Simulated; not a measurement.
# ZrCu5: a single-point run

The task is a single-point run on ZrCu5. The structure is shown as the input types it.

The COD entry's cell or inner coordinates are ideal or old and differ from later refinements, so a difference from it is no clean test against experiment.

Method: DFT, PBE, all-electron LAPW, scalar-relativistic.

## Step 1: The structure to begin with

Symmetry: F-43m, No. 216, cubic system. Conventional cell: a = 6.870 Å, b = 6.870 Å, c = 6.870 Å, α = 90.00°, β = 90.00°, γ = 90.00°. Around Zr (site symmetry -43m) lie 16 Cu at 2.85 to 2.97 Å. Cu (site symmetry -43m) is surrounded by 12 Cu at 2.85 Å and 4 Zr at 2.97 Å. Cu (site symmetry 3m) is surrounded by 6 Cu at 2.43 Å.

Coordinates:

```cif
data_structure
_symmetry_space_group_name_H-M 'F-43m'
_symmetry_Int_Tables_number 216
_cell_length_a 6.8700
_cell_length_b 6.8700
_cell_length_c 6.8700
_cell_angle_alpha 90.000
_cell_angle_beta 90.000
_cell_angle_gamma 90.000
_cell_volume 324.24
loop_
_atom_site_label
_atom_site_type_symbol
_atom_site_symmetry_multiplicity
_atom_site_Wyckoff_symbol
_atom_site_fract_x
_atom_site_fract_y
_atom_site_fract_z
_atom_site_occupancy
Zr1 Zr 4 a 0.00000 0.00000 0.00000 1
Cu1 Cu 4 c 0.25000 0.25000 0.25000 1
Cu2 Cu 16 e 0.12500 0.37500 0.87500 1
```

## Step 2: The run

The input, input.yaml:

```yaml
crystal:
  lattice:
    - [0.0, 3.435, 3.435]
    - [3.435, 0.0, 3.435]
    - [3.435, 3.435, 0.0]
  atoms:
    - { symbol: Zr, position: [0.0, 0.0, 0.0] }
    - { symbol: Cu, position: [0.75, 0.75, 0.75] }
    - { symbol: Cu, position: [0.375, 0.875, 0.375] }
    - { symbol: Cu, position: [0.375, 0.375, 0.875] }
    - { symbol: Cu, position: [0.375, 0.375, 0.375] }
    - { symbol: Cu, position: [0.875, 0.375, 0.375] }
kpoints:
  mp_grid: { grid: [7, 7, 7] }
  band_path:
    path:
      - [0.0, 0.0, 0.0]
      - [-0.5, -0.5, 0.0]
      - [-0.375, -0.375, 0.25]
      - [-0.375, 0.0, 0.375]
      - [0.0, 0.0, 0.0]
      - [0.0, 0.0, 0.5]
      - [-0.5, -0.25, 0.25]
      - [-0.5, -0.5, 0.0]
    npoints: 14
scf:
  occupations: { method: methfessel_paxton, width: 1.0 }
  max_iter: 75
hamiltonian:
  xc: pbe
  pseudopotentials: { kind: all_electron, lapw: { basis_error: 0.0005 } }
output:
  forces: true
  stress: true
  eigenvalues: true
  populations: true
```

Command:

```bash
$ dft run input.yaml --threads 2 --pin off --max-ram 6144MiB --backend cpu --events-out ev --progress --plain --runs-dir out
```

The log of the run (excerpt; [...] marks lines left out):

```text
Zr: projections on atomic orbitals take those of the free atom 1s2 2s2 2p6 3s2 3p6 3d10 4s2 4p6 4d2 5s2, of charge +0.00 (hamiltonian.pseudopotentials.projection_atoms)
Cu: projections on atomic orbitals take those of the free atom 1s2 2s2 2p6 3s2 3p6 3d10 4s1, of charge +0.00 (hamiltonian.pseudopotentials.projection_atoms)
LAPW: plane waves up to 9.682 Å⁻¹, error target 5.0e-4 eV per atom; small_component_spin mean_spin; Cu in spheres of 1.214 Å, 19 of its electrons in bands, Dirac shells []; Zr in spheres of 1.214 Å, 30 of its electrons in bands, Dirac shells []
band count auto-derived: 80 (N_el = 125.0; filled up to band 63; 75 by the electrons, moments and atoms)
[...]
Pseudopotentials: kind: all_electron
Pseudopotential: Zr, LAPW, valence charge 30, Koelling and Harmon's equation, gaussian nucleus
Pseudopotential: Cu, LAPW, valence charge 19, Koelling and Harmon's equation, gaussian nucleus
Functional definition: PBE
[...]
Crystal: 6 atoms, lattice volume = 81.061 Å³
Basis set: ecut = 357.1362530094381 eV, 1243 PW (Γ), exchange–correlation at level 2
Bands: 80, of which v1, the nominal top of the filled ones, is band 63 counted from 1 (62 counted from 0)
Symmetry: 24 space group operations
Space group: F-43m (ITA 216), of the structure as read, at distance tolerance 4.3e-5 Å
k-points: 20 of 343 (time reversal used)
[...]
the basis was enlarged: its passes take 399.4 KiB over the memory plan, 2 of 2 planned eigensolver slots
[...]
SCF iter  13: F=-323099.357249 eV  HF=-323099.357249 eV  |F-HF|=4.41e-8  |Δ(HF+E_count)|=   1.65e-7  S|Δr|=    0.00e0  Δρ=4.34e-6  dr2=3.17e-8  ethr=3.05e-10  ⟨swp⟩=2.0  Hψ=4523  notcnv=0
[...]
NSCF: frozen V_eff on 99 k-points
SCF converged after 13 iterations
Stability not checked: this state was not tested for a lower state beside it, because cold or Methfessel-Paxton smearing, or corrected tetrahedra, fill the levels in a way that the test cannot read (fill_not_monotonic; see scf.lower_state_search)
Free energy (F): -323099.357249 eV
[...]
E sigma→0 (E₀):  -323099.405540 eV
Entropy (-TS):   0.193164 eV (32.194 meV/atom)
Fermi energy:    16.881795 eV
[...]
--- Forces (eV/Å), atoms counted from 1 ---
  atom   1  Zr    -0.00000000     0.00000000     0.00000000
  atom   2  Cu    -0.00000000     0.00000000     0.00000000
  atom   3  Cu    -0.13906618     0.13906618    -0.13906618
  atom   4  Cu    -0.13906618    -0.13906618     0.13906618
  atom   5  Cu     0.13906618     0.13906618     0.13906618
  atom   6  Cu     0.13906618    -0.13906618    -0.13906618
[...]
--- Stress (GPa, compression-positive) ---
        1.374876       0.000000      -0.000000
        0.000000       1.374876       0.000000
       -0.000000       0.000000       1.374876
  P = ⅓ Tr σ = 1.3749 GPa (13.749 kbar)
--- Band table (eV; the first three rows and the last of 20) ---
[...]
--- Löwdin populations: 6 sites ---
  site symbol       q [e]
     0     Zr     40.2746
     1     Cu     28.7097
     2     Cu     28.7592
     3     Cu     28.7592
     4     Cu     28.7592
     5     Cu     28.7592
  spilling = 0.005290 (of n_electrons = 185.000000)
```

It took 2.5 min on 2 threads of Arm Neoverse V1, shared host; peak memory 0.74 GiB.

## Step 3: A second look at the input

The program finished normally. Convergence says nothing about whether the input makes sense.

Look at the input: scf.occupations.method is methfessel_paxton; scf.occupations.width is 1.0. Occupations are smeared over electronvolts, wider than many features of the bands.

The test: set scf.occupations.method to fermi_dirac and scf.occupations.width to 0.08.

## Step 4: Second run, to compare

Besides the cure, the input differs in scf.max_iter, output requests.

input.yaml: that of step 2 with these lines changed.

```diff
@@ -26,4 +26,3 @@
 scf:
-  occupations: { method: methfessel_paxton, width: 1.0 }
-  max_iter: 75
+  occupations: { method: fermi_dirac, width: 0.08 }
 hamiltonian:
@@ -35,2 +34,4 @@
   eigenvalues: true
+  fatbands: true
   populations: true
+  dos: { projected: true, de: 0.2, e_range: [-14, 8] }
```

Command:

```bash
$ dft run input.yaml --threads 2 --pin off --max-ram 6144MiB --backend cpu --events-out ev --progress --plain --runs-dir out
```

From the output:

```text
[...]
Basis set: ecut = 357.1362530094381 eV, 1243 PW (Γ), exchange–correlation at level 2
[...]
k-points: 20 of 343 (time reversal used)
[...]
SCF iter   1: F=—  HF=-323107.167050 eV  |F-HF|=—  |Δ(HF+E_count)|=         —  Δρ=8.95e-2  dr2=1.05e1  ethr=8.37e-3  ⟨swp⟩=2.0  Hψ=9562  notcnv=0
preconditioner: auto → Kerker (q_TF=auto, 2.933 Å⁻¹)  [metal: Δε(μ)=0.024 eV  Ē_g=9.647 eV  σ=0.080 eV  W_gap=0.08  n_scr=26 (ndim 8)  ℏωp=33.3 eV  f_vac=0.000  D(μ)=4.50/eV (n_scr^D=50)]
SCF iter   2: F=—  HF=-323125.381700 eV  |F-HF|=—  |Δ(HF+E_count)|=    1.82e1  Δρ=7.23e-2  dr2=9.87e0  ethr=8.37e-3  ⟨swp⟩=3.0  Hψ=4857  notcnv=0
[...]
SCF iter  13: F=—  HF=-323099.402959 eV  |F-HF|=—  |Δ(HF+E_count)|=   7.21e-8  Δρ=6.52e-6  dr2=6.71e-8  ethr=2.47e-10  ⟨swp⟩=2.0  Hψ=4331  notcnv=0
SCF iter  14: F=-323099.402959 eV  HF=-323099.402959 eV  |F-HF|=2.20e-8  |Δ(HF+E_count)|=   2.25e-8  Δρ=2.70e-6  dr2=1.15e-8  ethr=5.37e-11  ⟨swp⟩=2.0  Hψ=4331  notcnv=0
[...]
SCF converged after 14 iterations
Free energy (F): -323099.402959 eV
[...]
E sigma→0 (E₀):  -323099.371388 eV
[...]
Fermi energy:    16.824001 eV
[...]
  P = ⅓ Tr σ = 1.8994 GPa (18.994 kbar)
[...]
```

It took 3 min on 2 threads of Arm Neoverse V1, shared host; peak memory 0.73 GiB.

```tsv
run	ending	energy change	pressure (GPa)	gap (eV)	force (eV/Å)	cycles	time
first try	converged	-5.7 meV/atom (σ→0)	1.4	0.00	0.24	13	2.5 min
second try	converged	0	1.9	0.00	0.26	14	3 min
```

## Step 5: Summary of results

| quantity | value |
| --- | --- |
| first try | converged, 13 SCF cycles |
| fault in the input | smearing far too wide |
| second try | converged, 14 SCF cycles |
| total energy | -323099.4030 eV |
| pressure | 1.90 GPa |
| gap on the mesh | none (metal on this mesh) |
| largest force | 0.259 eV/Å |

**Reading.** Both runs converge, but the first lies -5.7 meV/atom from the second (σ→0 energies, a poor extrapolation at such a width); on mending, the pressure goes from 1.4 to 1.9 GPa. The second, on usual settings, is the one to trust of the two, though its own convergence isn't tested here. The largest force in the second run is 0.259 eV/Å, so the atoms are not at their relaxed places.
